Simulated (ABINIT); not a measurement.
TaRu:

```
Ta Ru
1.0
     1.65412   -2.34161    0.00000
     1.65412    2.34161    0.00000
     0.00000    0.00000    4.16242
Ta Ru
1 1
Direct
  0.50000 0.50000 0.50000
  0.00000 0.00000 0.00000
```

The cell comes from a database or a generator and needn't be the stable form of this composition.

Base run:

| Property | Result |
| --- | --- |
| Program | ABINIT 10.8.3 (patched build) |
| Functional | PW91 |
| Potentials or basis | JTH PAW PBE v2.0 |
| Cutoff | 626 eV |
| k mesh | 10 × 10 × 7 |
| Occupations | fermi-dirac, width 0.05 eV |
| Spin | no spin polarisation |

Its results: band gap on the k mesh none (metal or under the smearing width); pressure -0.8 GPa.

Task: After a change of settings the same cell gave: band gap on the k mesh none (metal or under the smearing width); pressure -4.5 GPa. Which change was it?
A. functional from PW91 to AM05
B. functional from PW91 to WC
C. functional from PW91 to revPBE
D. functional from PW91 to r2SCAN

Result: D.

Caveats: the PAW data sets were made with another functional, which shifts forces and pressure a little.

Runs at the PBE level aren't shown here.

Run times: 10 timed runs behind this (inputs of 2 atoms) took 1.7 to 6.7 min of wall time each (median 1.8 min), on one thread of Arm Neoverse V1. Of these: revPBE single point, 1.7 min; SCAN single point, 6.7 min. The times give a sense of scale, and aren't a controlled comparison. The hosts were shared with other jobs, which can slow a run.
